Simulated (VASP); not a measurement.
A run of VASP 6.6.1:

INCAR

```
PREC = Accurate
ENCUT = 520
EDIFF = 1E-7
ISMEAR = -1
SIGMA = 0.05
LREAL = False
LASPH = True
NELM = 60
ALGO = Normal
ISIF = 2
LWAVE = False
LCHARG = False
GGA = PE
NBANDS = 26
```

Contents of KPOINTS:

```
regular mesh
0
Gamma
  8 8 4
```

File POSCAR:

```
CuCl
1.0
    3.9100000000      0.0000000000      0.0000000000
   -1.9550000000      3.3861593288      0.0000000000
    0.0000000000      0.0000000000      6.4200000000
Cu Cl
2 2
Direct
    0.6666666667      0.3333333333      0.5000000000
    0.3333333333      0.6666666667      0.0000000000
    0.6666666667      0.3333333333      0.8850000000
    0.3333333333      0.6666666667      0.3850000000
```

Potentials or basis: VASP PAW PBE potentials, release 64 (Cu, Cl).

Command:

```console
$ cat potpaw_PBE.64/Cu/POTCAR potpaw_PBE.64/Cl/POTCAR > POTCAR
$ mpirun -np 1 vasp_std > vasp.out
```

Hardware: 1 thread of Intel(R) Xeon(R) Platinum 8375C CPU @ 2.90GHz (Ice Lake) (shared host).

Q: Estimate the wall time of this run.

A: It took 110 s on 1 thread of Intel(R) Xeon(R) Platinum 8375C CPU @ 2.90GHz (Ice Lake), with other jobs on the host, peak memory 0.22 GiB. Counts: scf iterations 16, k points 30.
